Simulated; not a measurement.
Input for the program (plane-wave DFT, PAW):

```yaml
crystal:
  lattice:
    - [2.96465307, 0.0, 0.0]
    - [0.0, 4.33355558, 0.0]
    - [0.0, 0.0, 4.90006945]
  atoms:
    - { symbol: Ga, position: [0.5, 0.22475452, 0.50125106] }
    - { symbol: Ga, position: [0.0, 0.77524548, 0.00125106] }
    - { symbol: H, position: [0.5, 0.30506504, 0.01874755] }
    - { symbol: H, position: [0.0, 0.69493496, 0.51874755] }
    - { symbol: O, position: [0.0, 0.50495599, 0.64304534] }
    - { symbol: O, position: [0.5, 0.49504401, 0.14304534] }
    - { symbol: O, position: [0.0, 0.99119999, 0.35025605] }
    - { symbol: O, position: [0.5, 0.00880001, 0.85025605] }
basis:
  ecutwfc: 420
kpoints:
  mp_grid: { grid: [6, 6, 4] }
hamiltonian:
  xc: pbe
  dispersion: d3bj
scf:
  occupations: { method: gaussian, width: 0.02 }
output:
  forces: true
  stress: true
  eigenvalues: true
relax:
  adjacent_minimum: "off"
  f_tol: 0.02
  max_steps: 70
  cell: { stress_tol: 0.1 }
```

Run as
```bash
dft run input.yaml --threads 2 --pin off --max-ram 5120MiB --backend cpu --events-out ev --progress --plain --runs-dir out
```

The calculation used DFT PBE+D3(BJ), scalar-relativistic, plane waves, PAW.

Part of what the program printed, abridged (iterations and final results):

```
SCF iter   1: F=—  HF=-9871.030786 eV  |F-HF|=—  |Δ(HF+E_count)|=         —  Δρ=1.84e-3  dr2=1.29e-3  ethr=1.77e-3  ⟨swp⟩=6.0  Hψ=6213  notcnv=0
SCF iter   2: F=—  HF=-9871.030556 eV  |F-HF|=—  |Δ(HF+E_count)|=   2.30e-4  Δρ=8.37e-4  dr2=2.19e-4  ethr=2.48e-6  ⟨swp⟩=2.2  Hψ=3337  notcnv=0  defer=116
SCF iter   3: F=—  HF=-9871.030734 eV  |F-HF|=—  |Δ(HF+E_count)|=   1.78e-4  Δρ=3.34e-4  dr2=4.47e-5  ethr=4.21e-7  ⟨swp⟩=2.2  Hψ=2185  notcnv=0  defer=116
SCF iter   4: F=—  HF=-9871.030703 eV  |F-HF|=—  |Δ(HF+E_count)|=   3.17e-5  Δρ=8.31e-5  dr2=3.18e-6  ethr=8.59e-8  ⟨swp⟩=2.4  Hψ=2793  notcnv=0  defer=116
SCF iter   5: F=—  HF=-9871.030703 eV  |F-HF|=—  |Δ(HF+E_count)|=   3.07e-7  Δρ=3.42e-5  dr2=4.68e-7  ethr=6.12e-9  ⟨swp⟩=2.0  Hψ=2400  notcnv=0  defer=116
SCF iter   6: F=-9871.030704 eV  HF=-9871.030704 eV  |F-HF|=9.71e-9  |Δ(HF+E_count)|=   6.10e-7  Δρ=8.33e-6  dr2=3.02e-8  ethr=1.92e-10  ⟨swp⟩=8.5  Hψ=7188  notcnv=0
SCF 1 converged in 6 iterations: F = -9871.030704 eV  dr2 = 3.02e-8
relax step   1: F+E_penalty+E_count = -9871.03070361 eV  Δ(F+E_penalty+E_count) = +0.000e0 eV  max|allowed force component| = 1.644e-1 eV/Å  Δτ_max = 0.0000 Å  P = +4.512 GPa  Ω = 62.954 Å³  (6 SCF iters, dr2 threshold 1.00e-7 eV, accepted)
Crystal: 8 atoms, lattice volume = 63.784 Å³
Basis set: ecut = 420 eV, 1231 PW (Γ), exchange–correlation on 40×60×72 points (8 copies of the dense FFT grid, shifted against one another)
Initial density: handed on by an earlier stage of this run
Initial wavefunctions: those handed on with the density
SCF iter   1: F=—  HF=-9871.043480 eV  |F-HF|=—  |Δ(HF+E_count)|=         —  Δρ=2.78e-3  dr2=3.34e-3  ethr=6.91e-6  ⟨swp⟩=2.2  Hψ=7560  notcnv=0
SCF iter   2: F=—  HF=-9871.042523 eV  |F-HF|=—  |Δ(HF+E_count)|=   9.57e-4  Δρ=9.48e-4  dr2=3.82e-4  ethr=6.42e-6  ⟨swp⟩=3.0  Hψ=3263  notcnv=0
SCF iter   3: F=—  HF=-9871.042437 eV  |F-HF|=—  |Δ(HF+E_count)|=   8.62e-5  Δρ=4.32e-4  dr2=1.08e-4  ethr=7.34e-7  ⟨swp⟩=1.0  Hψ=1632  notcnv=0
SCF iter   4: F=—  HF=-9871.042445 eV  |F-HF|=—  |Δ(HF+E_count)|=   8.12e-6  Δρ=1.40e-4  dr2=9.22e-6  ethr=2.07e-7  ⟨swp⟩=2.2  Hψ=2726  notcnv=0
SCF iter   5: F=—  HF=-9871.042447 eV  |F-HF|=—  |Δ(HF+E_count)|=   1.55e-6  Δρ=6.01e-5  dr2=2.04e-6  ethr=1.77e-8  ⟨swp⟩=2.0  Hψ=2875  notcnv=0
SCF iter   6: F=-9871.042447 eV  HF=-9871.042447 eV  |F-HF|=5.99e-8  |Δ(HF+E_count)|=   4.37e-7  Δρ=1.93e-5  dr2=2.41e-7  ethr=1.54e-9  ⟨swp⟩=5.5  Hψ=6658  notcnv=0
SCF 2 converged in 6 iterations: F = -9871.042447 eV  dr2 = 2.41e-7
relax step   2: F+E_penalty+E_count = -9871.04244726 eV  Δ(F+E_penalty+E_count) = -1.174e-2 eV  max|allowed force component| = 6.585e-2 eV/Å  Δτ_max = 0.0038 Å  P = +1.709 GPa  Ω = 63.784 Å³  energy of the carried Pulay correction = -4.897e-3 eV  (6 SCF iters, dr2 threshold 8.00e-7 eV, accepted)
Crystal: 8 atoms, lattice volume = 64.313 Å³
Basis set: ecut = 420 eV, 1251 PW (Γ), exchange–correlation on 40×60×72 points (8 copies of the dense FFT grid, shifted against one another)
SCF iter   1: F=—  HF=-9871.043002 eV  |F-HF|=—  |Δ(HF+E_count)|=         —  Δρ=1.72e-3  dr2=1.33e-3  ethr=2.69e-6  ⟨swp⟩=2.0  Hψ=7587  notcnv=0
SCF iter   2: F=—  HF=-9871.042631 eV  |F-HF|=—  |Δ(HF+E_count)|=   3.71e-4  Δρ=5.91e-4  dr2=1.57e-4  ethr=2.55e-6  ⟨swp⟩=3.0  Hψ=2866  notcnv=0
SCF iter   3: F=—  HF=-9871.042582 eV  |F-HF|=—  |Δ(HF+E_count)|=   4.88e-5  Δρ=2.79e-4  dr2=4.61e-5  ethr=3.02e-7  ⟨swp⟩=1.0  Hψ=1632  notcnv=0
SCF iter   4: F=—  HF=-9871.042585 eV  |F-HF|=—  |Δ(HF+E_count)|=   2.47e-6  Δρ=9.42e-5  dr2=4.14e-6  ethr=8.87e-8  ⟨swp⟩=2.1  Hψ=2680  notcnv=0
SCF iter   5: F=-9871.042585 eV  HF=-9871.042585 eV  |F-HF|=4.91e-9  |Δ(HF+E_count)|=   3.83e-7  Δρ=3.68e-5  dr2=7.18e-7  ethr=1.54e-9  ⟨swp⟩=6.0  Hψ=7041  notcnv=0
SCF 3 converged in 5 iterations: F = -9871.042585 eV  dr2 = 7.18e-7
relax step   3: F+E_penalty+E_count = -9871.04258509 eV  Δ(F+E_penalty+E_count) = -1.378e-4 eV  max|allowed force component| = 2.452e-2 eV/Å  Δτ_max = 0.0045 Å  P = +0.017 GPa  Ω = 64.313 Å³  energy of the carried Pulay correction = -7.985e-3 eV  (5 SCF iters, dr2 threshold 8.00e-7 eV, accepted)
Crystal: 8 atoms, lattice volume = 64.267 Å³
SCF iter   1: F=—  HF=-9871.043133 eV  |F-HF|=—  |Δ(HF+E_count)|=         —  Δρ=8.90e-4  dr2=2.12e-4  ethr=4.33e-7  ⟨swp⟩=2.6  Hψ=6844  notcnv=0
SCF iter   2: F=—  HF=-9871.043091 eV  |F-HF|=—  |Δ(HF+E_count)|=   4.13e-5  Δρ=4.44e-4  dr2=5.34e-5  ethr=4.07e-7  ⟨swp⟩=2.4  Hψ=2541  notcnv=0
SCF iter   3: F=—  HF=-9871.043053 eV  |F-HF|=—  |Δ(HF+E_count)|=   3.79e-5  Δρ=1.36e-4  dr2=1.04e-5  ethr=1.03e-7  ⟨swp⟩=2.1  Hψ=2694  notcnv=0
SCF iter   4: F=—  HF=-9871.043054 eV  |F-HF|=—  |Δ(HF+E_count)|=   7.63e-7  Δρ=3.88e-5  dr2=6.20e-7  ethr=2.01e-8  ⟨swp⟩=2.5  Hψ=2568  notcnv=0
SCF iter   5: F=-9871.043054 eV  HF=-9871.043054 eV  |F-HF|=9.61e-9  |Δ(HF+E_count)|=   1.07e-7  Δρ=6.41e-6  dr2=2.37e-8  ethr=9.51e-11  ⟨swp⟩=3.0  Hψ=6513  notcnv=0
SCF 4 converged in 5 iterations: F = -9871.043054 eV  dr2 = 2.37e-8
relax step   4: F+E_penalty+E_count = -9871.04305436 eV  Δ(F+E_penalty+E_count) = -4.693e-4 eV  max|allowed force component| = 1.126e-2 eV/Å  Δτ_max = 0.0051 Å  P = +0.054 GPa  Ω = 64.267 Å³  energy of the carried Pulay correction = -7.718e-3 eV  (5 SCF iters, dr2 threshold 4.94e-8 eV, accepted)
Crystal: 8 atoms, lattice volume = 64.281 Å³
SCF iter   1: F=—  HF=-9871.043032 eV  |F-HF|=—  |Δ(HF+E_count)|=         —  Δρ=2.58e-4  dr2=1.60e-5  ethr=3.05e-8  ⟨swp⟩=2.9  Hψ=7115  notcnv=0
SCF iter   2: F=—  HF=-9871.042993 eV  |F-HF|=—  |Δ(HF+E_count)|=   3.88e-5  Δρ=1.21e-4  dr2=3.27e-6  ethr=3.05e-8  ⟨swp⟩=2.0  Hψ=2688  notcnv=0
SCF iter   3: F=—  HF=-9871.042993 eV  |F-HF|=—  |Δ(HF+E_count)|=   6.05e-7  Δρ=2.11e-5  dr2=2.09e-7  ethr=6.29e-9  ⟨swp⟩=2.5  Hψ=2751  notcnv=0
SCF iter   4: F=—  HF=-9871.042993 eV  |F-HF|=—  |Δ(HF+E_count)|=   2.55e-8  Δρ=6.78e-6  dr2=3.18e-8  ethr=6.09e-11  ⟨swp⟩=5.0  Hψ=5818  notcnv=0
SCF iter   5: F=-9871.042993 eV  HF=-9871.042993 eV  |F-HF|=1.29e-8  |Δ(HF+E_count)|=   1.09e-8  Δρ=3.40e-6  dr2=4.98e-9  ethr=6.09e-11  ⟨swp⟩=4.1  Hψ=5513  notcnv=0
SCF 5 converged in 5 iterations: F = -9871.042993 eV  dr2 = 4.98e-9
relax step   5: F+E_penalty+E_count = -9871.04299256 eV  Δ(F+E_penalty+E_count) = +6.180e-5 eV  max|allowed force component| = 6.191e-3 eV/Å  Δτ_max = 0.0006 Å  P = -0.010 GPa  Ω = 64.281 Å³  energy of the carried Pulay correction = -7.800e-3 eV  (5 SCF iters, dr2 threshold 3.17e-8 eV, accepted)
Initial wavefunctions: pseudopotential atomic-orbital guess (no wavefunctions were taken with the density)
SCF iter   1: F=—  HF=-9871.050227 eV  |F-HF|=—  |Δ(HF+E_count)|=         —  Δρ=5.17e-4  dr2=7.98e-6  ethr=6.25e-8  ⟨swp⟩=3.9  Hψ=10977  notcnv=0
SCF iter   2: F=—  HF=-9871.051189 eV  |F-HF|=—  |Δ(HF+E_count)|=   9.61e-4  Δρ=2.60e-4  dr2=2.33e-6  ethr=1.54e-8  ⟨swp⟩=2.0  Hψ=2205  notcnv=0
SCF iter   3: F=—  HF=-9871.051527 eV  |F-HF|=—  |Δ(HF+E_count)|=   3.38e-4  Δρ=6.53e-5  dr2=1.66e-7  ethr=4.48e-9  ⟨swp⟩=3.0  Hψ=3242  notcnv=0
SCF iter   4: F=—  HF=-9871.051547 eV  |F-HF|=—  |Δ(HF+E_count)|=   2.00e-5  Δρ=5.95e-6  dr2=6.72e-9  ethr=3.20e-10  ⟨swp⟩=2.0  Hψ=2880  notcnv=0
SCF iter   5: F=—  HF=-9871.051547 eV  |F-HF|=—  |Δ(HF+E_count)|=   4.42e-8  Δρ=2.83e-6  dr2=8.87e-10  ethr=1.29e-11  ⟨swp⟩=2.1  Hψ=2712  notcnv=0
SCF iter   6: F=-9871.051547 eV  HF=-9871.051547 eV  |F-HF|=1.36e-10  |Δ(HF+E_count)|=   3.48e-8  Δρ=5.09e-7  dr2=1.19e-10  ethr=1.00e-12  ⟨swp⟩=4.2  Hψ=5548  notcnv=0
SCF 6 converged in 6 iterations: F = -9871.051547 eV  dr2 = 1.19e-10
Crystal: 8 atoms, lattice volume = 64.369 Å³
SCF iter   1: F=—  HF=-9871.051136 eV  |F-HF|=—  |Δ(HF+E_count)|=         —  Δρ=2.90e-4  dr2=2.71e-5  ethr=5.29e-8  ⟨swp⟩=2.0  Hψ=7155  notcnv=0
SCF iter   2: F=—  HF=-9871.051096 eV  |F-HF|=—  |Δ(HF+E_count)|=   3.94e-5  Δρ=1.26e-4  dr2=5.09e-6  ethr=5.21e-8  ⟨swp⟩=2.5  Hψ=2958  notcnv=0
SCF iter   3: F=—  HF=-9871.051096 eV  |F-HF|=—  |Δ(HF+E_count)|=   2.91e-7  Δρ=4.37e-5  dr2=8.94e-7  ethr=9.78e-9  ⟨swp⟩=2.0  Hψ=2148  notcnv=0
SCF iter   4: F=-9871.051096 eV  HF=-9871.051096 eV  |F-HF|=2.29e-8  |Δ(HF+E_count)|=   1.40e-7  Δρ=1.40e-5  dr2=1.13e-7  ethr=2.52e-10  ⟨swp⟩=3.1  Hψ=6903  notcnv=0
SCF 7 converged in 4 iterations: F = -9871.051096 eV  dr2 = 1.13e-7
relax step   7: F+E_penalty+E_count = -9871.05109622 eV  Δ(F+E_penalty+E_count) = +4.508e-4 eV  max|allowed force component| = 8.721e-3 eV/Å  Δτ_max = 0.0015 Å  P = -0.004 GPa  Ω = 64.369 Å³  energy of the carried Pulay correction = -5.090e-4 eV  (4 SCF iters, dr2 threshold 1.31e-7 eV, accepted)
SCF iter   1: F=—  HF=-9871.051677 eV  |F-HF|=—  |Δ(HF+E_count)|=         —  Δρ=3.58e-5  dr2=1.31e-7  ethr=3.55e-8  ⟨swp⟩=4.0  Hψ=11049  notcnv=0
SCF iter   2: F=—  HF=-9871.051650 eV  |F-HF|=—  |Δ(HF+E_count)|=   2.65e-5  Δρ=1.90e-5  dr2=5.04e-8  ethr=2.52e-10  ⟨swp⟩=2.0  Hψ=2880  notcnv=0
SCF iter   3: F=—  HF=-9871.051652 eV  |F-HF|=—  |Δ(HF+E_count)|=   1.57e-6  Δρ=4.70e-6  dr2=1.03e-8  ethr=9.70e-11  ⟨swp⟩=2.8  Hψ=2768  notcnv=0
SCF iter   4: F=—  HF=-9871.051652 eV  |F-HF|=—  |Δ(HF+E_count)|=   1.35e-8  Δρ=2.03e-6  dr2=8.92e-10  ethr=1.98e-11  ⟨swp⟩=2.7  Hψ=2798  notcnv=0
SCF iter   5: F=-9871.051652 eV  HF=-9871.051652 eV  |F-HF|=1.00e-10  |Δ(HF+E_count)|=   1.49e-8  Δρ=5.84e-7  dr2=1.71e-10  ethr=1.00e-12  ⟨swp⟩=4.7  Hψ=5216  notcnv=0
SCF 8 converged in 5 iterations: F = -9871.051652 eV  dr2 = 1.71e-10
SCF converged after 5 iterations
Free energy (F): -9871.051652 eV
Harris-Foulkes:  -9871.051652 eV  (|F-HF|=1.00e-10)
Internal energy: -9871.051652 eV  (E = F + TS)
E sigma→0 (E₀):  -9871.051652 eV
Fermi energy:    8.871498 eV
--- Per-component energies (eV) ---
  E_band       = -76.525644
  E_kinetic    = 964.220867
  E_local      = -4870.802404  (includes V_loc(G=0)·N_el)
  E_nonlocal   = 1063.292500
  E_hartree    = 2141.651318
  E_xc         = -447.670857
  E_vxc        = -512.343149  (∫ρ·V_xc dr)
  E_paw        = -4633.488744  (= ΣΔE_a)
  E_vpaw       = -1004.204081  (= ΣTr[D̂ρ^β])
  E_aug_tail   = 0.007476  (compensation charges beyond the density's cutoff)
  E_ewald      = -4086.984519
  E_disp       = -1.277289  (pairwise vdW)
  E_smearing   =  0.000000  (= −TS)
--- Forces (eV/Å), atoms counted from 1 ---
  atom   1  Ga     0.00000000    -0.00755533     0.00209414
  atom   2  Ga     0.00000000     0.00755533     0.00209414
  atom   3  H      0.00000000    -0.00632851    -0.00361683
  atom   4  H      0.00000000     0.00632851    -0.00361683
  atom   5  O      0.00000000    -0.00852503     0.00253986
  atom   6  O      0.00000000     0.00852503     0.00253986
  atom   7  O      0.00000000     0.00449402    -0.00101867
  atom   8  O      0.00000000    -0.00449402    -0.00101867
--- Stress (GPa, compression-positive) ---
       -0.048837       0.000000       0.000000
        0.000000       0.051411       0.000000
        0.000000       0.000000       0.004119
  P = ⅓ Tr σ = 0.0022 GPa (0.022 kbar)
--- Band table (eV; the first three rows and the last of 48) ---
  k-point 0: bands = ["-12.0302", "-10.6920", "-9.3484", "-9.2937", "-5.4296", "-5.2442", "-5.2095", "-5.2075", "-5.1914", "-5.0508", "-5.0112", "-5.0009", "-4.9778", "-4.4807", "0.0081", "1.9460", "2.1903", "3.1063", "4.7150", "4.7257", "6.3366", "6.3818", "7.0138", "7.0142", "7.0735", "7.2718", "10.4712", "14.9250", "15.3227", "16.6420", "18.2492", "19.8276", "20.0860", "20.3819"]
  k-point 1: bands = ["-11.8562", "-10.9078", "-9.3547", "-9.3292", "-5.3383", "-5.2298", "-5.2055", "-5.2040", "-5.1518", "-5.0462", "-5.0088", "-5.0023", "-4.9860", "-4.5925", "0.2368", "1.6629", "2.2530", "3.6785", "4.5872", "4.9080", "6.0360", "6.0900", "6.4763", "6.9563", "7.0458", "7.0936", "11.5394", "14.6179", "16.1640", "16.8241", "18.4911", "19.7155", "19.9872", "20.4939"]
  k-point 2: bands = ["-11.4050", "-11.4050", "-9.3588", "-9.3588", "-5.2264", "-5.2264", "-5.2008", "-5.2008", "-5.0859", "-5.0859", "-4.9991", "-4.9991", "-4.8543", "-4.8543", "0.8304", "0.8304", "3.3365", "3.3365", "4.9523", "4.9523", "5.4170", "5.4170", "6.5884", "6.5884", "7.1046", "7.1046", "13.3362", "13.3362", "17.3816", "17.3816", "18.6028", "18.6028", "20.2008", "20.2008"]
  k-point 47: bands = ["-10.7493", "-10.7493", "-9.4299", "-9.4299", "-5.1626", "-5.1626", "-5.0739", "-5.0739", "-5.0443", "-5.0443", "-4.9390", "-4.9390", "-4.6590", "-4.6590", "0.9249", "0.9249", "1.6178", "1.6178", "4.2203", "4.2203", "5.6411", "5.6411", "5.7914", "5.7914", "6.7626", "6.7626", "13.7268", "13.7268", "16.8536", "16.8536", "19.6131", "19.6131", "20.3726", "20.3726"]
--- Relaxed structure (6 steps of the walk, 6 accepted, 2 SCFs on fresh bases) ---
  F+E_penalty+E_count = -9871.05165190 eV   max|allowed force component| = 8.525e-3 eV/Å   (the final SCF, on the basis selected at the relaxed cell)
  cell:  # Å, volume = 64.3692 Å³
    - [2.98524493, 0.0, 0.0]
    - [0.0, 4.35734498, 0.0]
    - [0.0, 0.0, 4.94852762]
  atoms:
    - { symbol: Ga, position: [0.5, 0.22416210, 0.50139718] }
    - { symbol: Ga, position: [0.0, 0.77583789, 0.00139718] }
    - { symbol: H, position: [0.5, 0.30514761, 0.01770470] }
    - { symbol: H, position: [0.0, 0.69485238, 0.51770470] }
    - { symbol: O, position: [0.0, 0.50451699, 0.64205388] }
    - { symbol: O, position: [0.5, 0.49548300, 0.14205388] }
    - { symbol: O, position: [0.0, 0.98944361, 0.35214421] }
    - { symbol: O, position: [0.5, 0.01055638, 0.85214421] }
```

The relaxation met its thresholds.

It took 40 s on 2 threads of Arm Neoverse V1, with other jobs on the host, peak memory 0.37 GiB.